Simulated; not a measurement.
# BH₈N: field gradients at two levels of theory

Cell: a Materials Project structure (computed, not necessarily an observed phase).

Space group Pma2 (No. 28); a = 8.6405, b = 4.1426, c = 4.0899 Å.

| site | Wyckoff | site symmetry | x | y | z |
| --- | --- | --- | --- | --- | --- |
| B | 2c | m.. | 0.7500 | 0.4546 | 0.5242 |
| H3 | 4d | 1 | 0.4342 | 0.8499 | 0.8998 |
| H7 | 4d | 1 | 0.4268 | 0.1373 | 0.1913 |
| H11 | 4d | 1 | 0.8653 | 0.5729 | 0.6497 |
| H15 | 2c | m.. | 0.7500 | 0.1607 | 0.5710 |
| H17 | 2c | m.. | 0.7500 | 0.5049 | 0.2284 |
| N | 2a | ..2 | 0.5000 | 0.0000 | 0.0465 |

One atom of each set is listed.

First run. Level of theory: DFT, PBE, plane waves and PAW, scalar-relativistic, 420 eV cutoff, Γ-centred 4×7×7 k-points, Fermi–Dirac smearing 0.05 eV.

```json
{"site": "B", "V_zz (10²¹ V/m²)": "-0.13", "η": "0.61"}
{"site": "H3", "V_zz (10²¹ V/m²)": "2.89", "η": "0.01"}
{"site": "H7", "V_zz (10²¹ V/m²)": "2.90", "η": "0.00"}
{"site": "H11", "V_zz (10²¹ V/m²)": "1.87", "η": "0.04"}
{"site": "H15", "V_zz (10²¹ V/m²)": "1.70", "η": "0.01"}
{"site": "H17", "V_zz (10²¹ V/m²)": "1.74", "η": "0.01"}
{"site": "N", "V_zz (10²¹ V/m²)": "-0.23", "η": "0.85"}
```

Second run. The same atoms and settings, except that the functional is r2SCAN and the cutoff is 500 eV.

**Question.** Given the first result, estimate the second.

**Answer.** 

| site | V_zz | η | change of V_zz |
| --- | --- | --- | --- |
| B | -0.11 | 0.71 | +0.02 |
| H3 | 2.82 | 0.00 | -0.07 |
| H7 | 2.83 | 0.00 | -0.07 |
| H11 | 1.87 | 0.04 | 0.00 |
| H15 | 1.70 | 0.02 | 0.00 |
| H17 | 1.74 | 0.01 | 0.00 |
| N | -0.23 | 0.79 | 0.00 |

The largest change of V_zz is on H3, from 2.89 to 2.82. In per cent, |V_zz| changes by -2 to 0 on H (all sites that start above 0.5).

The lattice is static: at room temperature ammonium and BH₄ may turn and average the couplings of their hydrogen.
For the second run: The largest force is 0.4 eV/Å, so the atoms aren't at the calculated equilibrium and relaxing them would move these values.

Time and hardware: of two timed runs behind this (inputs of 20 atoms), the shorter took 24 s of wall time and the longer 58 s, on one thread of Intel Xeon Platinum 8375C (Ice Lake). Launch command: `dft run input.yaml --threads 1 --pin off --max-ram 2560MiB --backend cpu --events-out ev --progress --plain --runs-dir out`. The hosts were shared, and the program was a development build.
